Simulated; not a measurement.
# TaC (Fm-3m) in the unnamed code: notebook

Runs on TaC. Level: HSE06. Tasks: band structure, single point, equation of state.

Everything below comes from runs of the unnamed code. Logs are shortened: lines on timing, memory, paths and dates and some standing lists are left out, and cuts for length are marked.

## 1. The structure

It takes space group Fm-3m (No. 225, cubic). The conventional cell has a = 4.446 Å, b = 4.446 Å, c = 4.446 Å, α = 90.00°, β = 90.00°, γ = 90.00°. Ta (site symmetry m-3m) is surrounded by 6 C at 2.22 Å. C (site symmetry m-3m) has 6 Ta at 2.22 Å as nearest neighbours.

## 2. Band structure, HSE06

input

```
crystal:
  lattice:
    - [0.0, 2.223, 2.223]
    - [2.223, 0.0, 2.223]
    - [2.223, 2.223, 0.0]
  atoms:
    - { symbol: Ta, position: [0.0, 0.0, 0.0] }
    - { symbol: C, position: [0.5, 0.5, 0.5] }
hamiltonian:
  xc: hse06
  pseudopotentials: { kind: paw }
kpoints:
  mp_grid: { grid: [8, 8, 8] }
  band_path:
    path:
      - [[0.0, 0.0, 0.0], [0.5, 0.0, 0.5], [0.5, 0.25, 0.75], [0.375, 0.375, 0.75], [0.0, 0.0, 0.0], [0.5, 0.5, 0.5], [0.625, 0.25, 0.625], [0.5, 0.25, 0.75], [0.5, 0.5, 0.5], [0.375, 0.375, 0.75]]
      - [[0.625, 0.25, 0.625], [0.5, 0.0, 0.5]]
    npoints: 4
scf:
  occupations: { method: fermi_dirac, width: 0.05 }
  n_extra_bands: 6
output:
  forces: true
  stress: true
  eigenvalues: true
  fatbands: false
```

Potentials or basis: unnamed-code PAW.

The program printed:

```text
Warning: output.stress: scf.convergence.dr2_threshold = 1e-7 eV (the SCF's general default) is looser than the 2e-10 eV advised for a printed stress (1e-10 eV for each atom of the cell: 2). What an SCF threshold leaves in a stress goes as its square root, and in the free energy as the threshold itself, and one threshold admits the most on a small cell: of the crystals measured, under no hybrid functional and no lock of the moments, on runs that ended without the residual-converged pass, on stresses that held no estimate of that error, the worst erred by over 100 MPa in a component at 1e-7 eV an atom and by under 5 at 1e-10. Set scf.convergence.dr2_threshold to 2e-10 eV or tighter. The threshold is an SCF's pass mark: one that does not reach it within its budget of iterations ends unconverged, or closes short of it on a stop that the run arms, and scf.convergence.dr2_threshold's page says what that costs each kind of run
Warning: output.stress: scf.exx.energy_threshold = 1e-6 eV is looser than the 2e-8 eV advised for a stress under a hybrid functional (1e-8 eV for each atom of the cell: 2). Every SCF of the exchange loop can meet its threshold on dr2 while the loop round them stops early: no threshold on dr2 bounds what that leaves in the stress. Set scf.exx.energy_threshold to 2e-8 eV or tighter. The threshold is the loop's pass mark: a loop that does not reach it within its budget of cycles ends unconverged, and scf.exx.energy_threshold's page has the law
scf.n_extra_bands = 6 over 9 filled bands (N_el = 17.0): the run solves 15 bands
GPUs: using 1 of 1 available (devices: 1).
Engine: dft, x86_64-unknown-linux-gnu
Pseudopotentials: kind: paw
Pseudopotential: Ta, paw, valence charge 13, recommended cutoff 420 eV (normal), Ta.paw
Pseudopotential: C, paw, valence charge 4, recommended cutoff 420 eV (normal), C.paw
Functional definition: HSE06
  parameter a = 0.25
  parameter omega = 0.11/bohr
  exchange = pbe_x - a*pbe_x_sr(omega) + a*exact_x_sr(omega)
  correlation = pbe_c
device memory: the entry about to start is reckoned to put 0.4 GiB on a device that reports 73.9 GiB free (of which the cap on the GPU budget leaves the run 18.0 GiB)
GPU FFT provider: cuFFT
GPU libraries: cuBLAS 13.8.2, cuFFT 12.4.0, cuSOLVER 12.3.4
Crystal: 2 atoms, lattice volume = 21.971 Å³
Basis set: ecut = 420 eV, 411 PW (Γ), exchange–correlation on 48×48×48 points (8 copies of the dense FFT grid, shifted against one another)
Bands: 15, of which v1, the nominal top of the filled ones, is band 9 counted from 1 (8 counted from 0)
Symmetry: 48 space group operations
Space group: Fm-3m (ITA 225), of the structure as read, at distance tolerance 2.8e-5 Å
k-points: 29 of 512
Non-local potential: Ta, projectors of the file, l = 0: 3, l = 1: 2, l = 2: 2, l = 3: 1
Non-local potential: C, projectors of the file, l = 0: 2, l = 1: 2, l = 2: 1
PAW form: soft (Blöchl's): semilocal exchange-correlation on the pseudo side does not see the compensation charge
PAW frozen core: Ta, regenerated for the run's functional, and the local potential with it (the file was generated under x = pbe(κ = 0.804, μ = 0.2195149727645171), c = pbe(β = 0.06672455060314922))
PAW frozen core: C, regenerated for the run's functional, and the local potential with it (the file was generated under x = pbe(κ = 0.804, μ = 0.2195149727645171), c = pbe(β = 0.06672455060314922))
PAW one-centre angular grid: Ta, 590 points (default); XC on 64 Gauss nodes
PAW one-centre angular grid: C, 110 points (default); XC on 64 Gauss nodes
Initial density: superposition of atomic densities (neutral atoms: chi_scale 0, normalization atom), corrected by the library's trained network
Initial wavefunctions: pseudopotential atomic-orbital guess
GPU buffer pool allocated for 13824 grid points (all kernels)
GPU transforms: local potential and band sums: pruned to the plane-wave sphere, on 24×24×24
Functional: x = pbe(κ = 0.804, μ = 0.2195149727645171), c = pbe(β = 0.06672455060314922), warm-up for x = pbe(κ = 0.804, μ = 0.2195149727645171) + 0.25 (exact − pbe) at short range (hse, ω = 0.20786987370883472 Å⁻¹), c = pbe(β = 0.06672455060314922); HSE06 as pw.x's `hse` composes it (authors' and Libxc's form: `xc: wpbeh`)
SCF iter   1: F=—  HF=-10184.361910 eV  |F-HF|=—  |Δ(HF+E_count)|=         —  Δρ=6.89e-3  dr2=1.41e-2  ethr=1.77e-3  ⟨swp⟩=6.1  Hψ=1734  notcnv=0
preconditioner: auto → none  [insulator: Δε(μ)=0.347 eV  Ē_g=12.640 eV  σ=0.050 eV  W_gap=0.81  n_scr=8 (ndim 8)  ℏωp=23.8 eV  f_vac=0.000  D(μ)=0.80/eV (n_scr^D=8)]
SCF iter   2: F=—  HF=-10184.358147 eV  |F-HF|=—  |Δ(HF+E_count)|=   3.76e-3  Δρ=2.84e-3  dr2=2.44e-3  ethr=8.30e-5  ⟨swp⟩=2.4  Hψ=825  notcnv=0  defer=1
iter 3 solved again at ethr=7.35e-8 eV; its pass at ethr=1.43e-5 eV (dr2=1.25e-5 eV) is discarded
SCF iter   3: F=—  HF=-10184.357527 eV  |F-HF|=—  |Δ(HF+E_count)|=   6.20e-4  Δρ=4.06e-4  dr2=1.42e-5  ethr=7.35e-8  ⟨swp⟩=3.0  Hψ=1757  notcnv=0
SCF iter   4: F=—  HF=-10184.357526 eV  |F-HF|=—  |Δ(HF+E_count)|=   1.46e-6  Δρ=1.15e-4  dr2=2.31e-6  ethr=7.35e-8  ⟨swp⟩=3.0  Hψ=822  notcnv=0
SCF iter   5: F=—  HF=-10184.357525 eV  |F-HF|=—  |Δ(HF+E_count)|=   9.54e-7  Δρ=1.22e-5  dr2=1.85e-8  ethr=1.36e-8  ⟨swp⟩=3.0  Hψ=769  notcnv=0
SCF iter   6: F=-10184.357525 eV  HF=-10184.357525 eV  |F-HF|=7.31e-10  |Δ(HF+E_count)|=  8.97e-10  Δρ=2.28e-6  dr2=8.29e-10  ethr=1.09e-10  ⟨swp⟩=3.2  Hψ=944  notcnv=0
SCF 1 converged in 6 iterations: F = -10184.357525 eV  dr2 = 8.29e-10
device memory: the entry about to start is reckoned to put 1.1 GiB on a device that reports 74.1 GiB free (of which the cap on the GPU budget leaves the run 18.0 GiB)
GPU FFT provider: cuFFT
GPU libraries: cuBLAS 13.8.2, cuFFT 12.4.0, cuSOLVER 12.3.4
Initial density: handed on by an earlier stage of this run
Initial wavefunctions: those handed on with the density
GPU buffer pool allocated for 13824 grid points (all kernels)
GPU transforms: local potential and band sums: pruned to the plane-wave sphere, on 24×24×24
Functional: x = pbe(κ = 0.804, μ = 0.2195149727645171) + 0.25 (exact − pbe) at short range (hse, ω = 0.20786987370883472 Å⁻¹), c = pbe(β = 0.06672455060314922); HSE06 as pw.x's `hse` composes it (authors' and Libxc's form: `xc: wpbeh`)
Exchange kernel: α = 0.2500, screened, ω = 0.2079 Å⁻¹, Wigner–Seitz truncation, v(0) = 1046.7862 eV·Å³, q-mesh 8×8×8, nearest image of the exchange supercell L = 25.15 Å, pair-density grid 15×15×15, without the augmentation charges, whose exchange is taken in its separable form by FFT convolution over the k-point mesh (sized by the pseudopotential files, 18×18×18 at the most), smooth part of the exact exchange by density-matrix convolution in up to 3.12 GiB of GPU memory as planned if the GPU has room (build and FFT work areas not counted)
Frozen-core exchange: fock
iter 1 solved again at ethr=8.93e-5 eV; its pass at ethr=1.00e-1 eV (dr2=1.52e-2 eV) is discarded
SCF iter   1: F=—  HF=-10185.104235 eV  |F-HF|=—  |Δ(HF+E_count)|=         —  Δρ=8.34e-3  dr2=1.69e-2  ethr=8.93e-5  ⟨swp⟩=3.9  Hψ=2015  notcnv=0
preconditioner: auto → none  [insulator: Δε(μ)=0.357 eV  Ē_g=14.307 eV  σ=0.050 eV  W_gap=0.79  n_scr=8 (ndim 8)  ℏωp=23.8 eV  f_vac=0.000  D(μ)=0.77/eV (n_scr^D=8)]
SCF iter   2: F=—  HF=-10185.097398 eV  |F-HF|=—  |Δ(HF+E_count)|=   6.84e-3  Δρ=3.98e-3  dr2=2.48e-3  ethr=8.93e-5  ⟨swp⟩=3.0  Hψ=1079  notcnv=0
SCF iter   3: F=—  HF=-10185.099893 eV  |F-HF|=—  |Δ(HF+E_count)|=   2.49e-3  Δρ=1.82e-3  dr2=6.63e-4  ethr=1.33e-5  ⟨swp⟩=3.2  Hψ=756  notcnv=0  defer=2
SCF iter   4: F=—  HF=-10185.099651 eV  |F-HF|=—  |Δ(HF+E_count)|=   2.42e-4  Δρ=4.86e-4  dr2=5.10e-5  ethr=3.82e-6  ⟨swp⟩=2.8  Hψ=736  notcnv=0
SCF iter   5: F=—  HF=-10185.099757 eV  |F-HF|=—  |Δ(HF+E_count)|=   1.06e-4  Δρ=3.35e-4  dr2=3.56e-5  ethr=1.26e-7  ⟨swp⟩=3.2  Hψ=909  notcnv=0
SCF iter   6: F=—  HF=-10185.099750 eV  |F-HF|=—  |Δ(HF+E_count)|=   7.16e-6  Δρ=1.57e-4  dr2=6.82e-6  ethr=1.26e-7  ⟨swp⟩=3.0  Hψ=818  notcnv=0
SCF iter   7: F=-10185.099747 eV  HF=-10185.099748 eV  |F-HF|=6.01e-7  |Δ(HF+E_count)|=   1.83e-6  Δρ=4.97e-5  dr2=7.00e-7  ethr=4.00e-8  ⟨swp⟩=3.0  Hψ=847  notcnv=0
SCF 2 stopped early in 7 iterations: F = -10185.099747 eV  dr2 = 7.00e-7
hybrid outer 1: dexx = +3.604e-3 eV, tail = 8.56e-6 eV
GPU FFT provider: cuFFT
GPU libraries: cuBLAS 13.8.2, cuFFT 12.4.0, cuSOLVER 12.3.4
GPU buffer pool allocated for 13824 grid points (all kernels)
GPU transforms: local potential and band sums: pruned to the plane-wave sphere, on 24×24×24
Exchange kernel: α = 0.2500, screened, ω = 0.2079 Å⁻¹, Wigner–Seitz truncation, v(0) = 1046.7862 eV·Å³, q-mesh 8×8×8, nearest image of the exchange supercell L = 25.15 Å, pair-density grid 15×15×15, without the augmentation charges, whose exchange is taken in its separable form by FFT convolution over the k-point mesh (sized by the pseudopotential files, 18×18×18 at the most), smooth part of the exact exchange by density-matrix convolution in up to 3.12 GiB of GPU memory as planned if the GPU has room (build and FFT work areas not counted)
Frozen-core exchange: fock
SCF iter   1: F=—  HF=-10185.099750 eV  |F-HF|=—  |Δ(HF+E_count)|=         —  Δρ=8.94e-5  dr2=8.36e-7  ethr=2.52e-7  ⟨swp⟩=4.0  Hψ=1172  notcnv=0
preconditioner: auto → none  [insulator: Δε(μ)=0.364 eV  Ē_g=14.269 eV  σ=0.050 eV  W_gap=0.79  n_scr=8 (ndim 8)  ℏωp=23.8 eV  f_vac=0.000  D(μ)=0.77/eV (n_scr^D=8)]
SCF iter   2: F=—  HF=-10185.099749 eV  |F-HF|=—  |Δ(HF+E_count)|=   3.18e-7  Δρ=1.95e-5  dr2=4.33e-8  ethr=3.71e-9  ⟨swp⟩=3.0  Hψ=882  notcnv=0
SCF iter   3: F=—  HF=-10185.099750 eV  |F-HF|=—  |Δ(HF+E_count)|=   1.34e-7  Δρ=9.44e-6  dr2=2.12e-8  ethr=1.02e-10  ⟨swp⟩=3.7  Hψ=1051  notcnv=0  defer=5
SCF iter   4: F=-10185.099750 eV  HF=-10185.099750 eV  |F-HF|=3.27e-11  |Δ(HF+E_count)|=   5.30e-9  Δρ=7.26e-7  dr2=1.57e-10  ethr=1.02e-10  ⟨swp⟩=2.7  Hψ=735  notcnv=0
SCF 3 converged in 4 iterations: F = -10185.099750 eV  dr2 = 1.57e-10
  Residual-converged pass: ⟨swp⟩=3.0  Hψ=759  notcnv=0  max |occ|·‖R‖ = 2.2e-6 eV (tolerance 2.4e-6 eV)  dr2=1.54e-10  dr2_onsite=2.95e-11  max |Δocc| = 3.1e-12
hybrid outer 2: dexx = +2.077e-7 eV, tail = 4.82e-9 eV, Δε = 1.20e-3 eV (about 2.73e-5 eV left of the loop's levels)
device memory: the entry about to start is reckoned to put 0.3 GiB on a device that reports 67.1 GiB free (of which the cap on the GPU budget leaves the run 18.0 GiB)
NSCF: frozen V_eff on 42 k-points, pencils in batches of 32, up to order 68
hybrid SCF converged: 2 outer / 11 inner (+6 warm-up), last move |dexx| = 2.08e-7 eV, tail = 4.82e-9 eV
Stability not checked: this state was not tested for a lower state beside it, because the functional holds exact exchange (a hybrid, or Hartree-Fock), whose exchange loop this test does not read (fock_operator; see scf.lower_state_search)
Free energy (F): -10185.099750 eV
Frozen-core exchange: fock
Harris-Foulkes:  -10185.099750 eV  (|F-HF|=3.27e-11)
Internal energy: -10185.093214 eV  (E = F + TS)
E sigma→0 (E₀):  -10185.096482 eV
Entropy (-TS):   -0.006535 eV (-3.268 meV/atom)
Fermi energy:    20.500539 eV
--- Per-component energies (eV) ---
  E_band       = -92.866826
  E_kinetic    = 455.511896
  E_local      = -542.709919  (includes V_loc(G=0)·N_el)
  E_nonlocal   = 42.574307
  E_hartree    = 184.066429
  E_xc         = -214.600977
  E_vxc        = -211.664804  (∫ρ·V_xc dr)
  E_exx        = -45.130058  (= α·E_x^exact, valence–valence)
  E_paw        = -8504.336803  (= ΣΔE_a)
  E_vpaw       = -114.451161  (= ΣTr[D̂ρ^β])
  E_aug_tail   = 0.000142  (compensation charges beyond the density's cutoff)
  E_ewald      = -1557.098026
  E_core_change = -3.370204  (= ΣΔE_core)
  E_smearing   = -0.006535  (= −TS)
  E_closure    = -0.000000  (closes the sum)
  Σ components = -10185.099750   (vs F -10185.099750, Δ=0.00e0)
--- Forces (eV/Å), atoms counted from 1 ---
  atom   1  Ta     0.00000000    -0.00000000    -0.00000000
  atom   2  C      0.00000000     0.00000000    -0.00000000
  max |Σ_I F_I| component: 1.09e-29 eV/Å
--- Stress (GPa, compression-positive) ---
        0.744557      -0.000000      -0.000000
       -0.000000       0.744557      -0.000000
        0.000000      -0.000000       0.744557
  P = ⅓ Tr σ = 0.7446 GPa (7.446 kbar)
--- Band table (eV; the first three rows and the last of 29) ---
  k-point 0: bands = ["-52.4511", "-17.2758", "-17.2758", "-17.2758", "3.3682", "18.7648", "18.7648", "18.7648", "19.4701", "19.4701", "19.4701", "21.1066", "21.1066", "27.6602", "30.5906"]
  k-point 1: bands = ["-52.4427", "-17.4119", "-17.2887", "-17.2887", "3.8465", "16.7111", "17.3053", "17.3053", "19.5450", "19.5450", "20.5905", "23.4581", "23.4581", "28.5060", "31.7322"]
  k-point 2: bands = ["-52.4222", "-17.7275", "-17.3191", "-17.3191", "5.1379", "14.0922", "15.4078", "15.4078", "20.8535", "20.8535", "21.4980", "26.7375", "26.7375", "29.7784", "33.8694"]
  k-point 28: bands = ["-52.3731", "-17.8192", "-17.8192", "-17.5861", "6.6250", "14.0293", "14.3117", "14.3117", "22.1404", "22.1404", "25.0989", "25.8964", "27.4443", "34.1660", "34.7343"]
```

Run time: 53 s. Hardware: 1 × NVIDIA H100 80GB HBM3 with 2 threads of AMD EPYC 7R13 (Zen 3), shared host; peak memory 2.4 GiB.

Results:

```
Free energy            : -10185.0997 eV
Pressure               : 0.7 GPa
Band gap on the k mesh : none (metal or under the smearing width)
```

Levels at the corners of the path, in eV from the Fermi level:
```tsv
point	band 4	band 5	band 6	band 7	band 8	band 9	band 10	band 11	band 12	band 13
Γ	-37.78	-17.13	-1.74	-1.74	-1.74	-1.03	-1.03	-1.03	0.61	0.61
X	-38.08	-14.87	-5.87	-5.43	-2.61	-2.61	2.80	4.58	4.58	7.48
W	-38.09	-13.88	-6.47	-6.19	-6.19	1.64	1.64	4.60	5.40	6.94
K	-38.00	-14.00	-7.15	-6.13	-4.86	-0.92	3.52	4.44	6.78	6.89
Γ	-37.78	-17.13	-1.74	-1.74	-1.74	-1.03	-1.03	-1.03	0.61	0.61
L	-37.86	-12.27	-10.33	-6.70	-6.70	3.06	3.06	4.17	5.46	10.91
U	-38.00	-14.00	-7.15	-6.13	-4.86	-0.92	3.52	4.44	6.78	6.89
W	-38.09	-13.88	-6.47	-6.19	-6.19	1.64	1.64	4.60	5.40	6.94
L	-37.86	-12.27	-10.33	-6.70	-6.70	3.06	3.06	4.17	5.46	10.91
K	-38.00	-14.00	-7.15	-6.13	-4.86	-0.92	3.52	4.44	6.78	6.89
U	-38.00	-14.00	-7.15	-6.13	-4.86	-0.92	3.52	4.44	6.78	6.89
X	-38.08	-14.87	-5.87	-5.43	-2.61	-2.61	2.80	4.58	4.58	7.48
```

Caveat: spin-orbit coupling is left out, which moves the levels of the heavy elements; the PAW data sets come from PBE, with cores solved anew for the run's functional, which leaves a small shift of forces and pressure; the thresholds are loose for stress.

(Continued in part 2 of 2.)
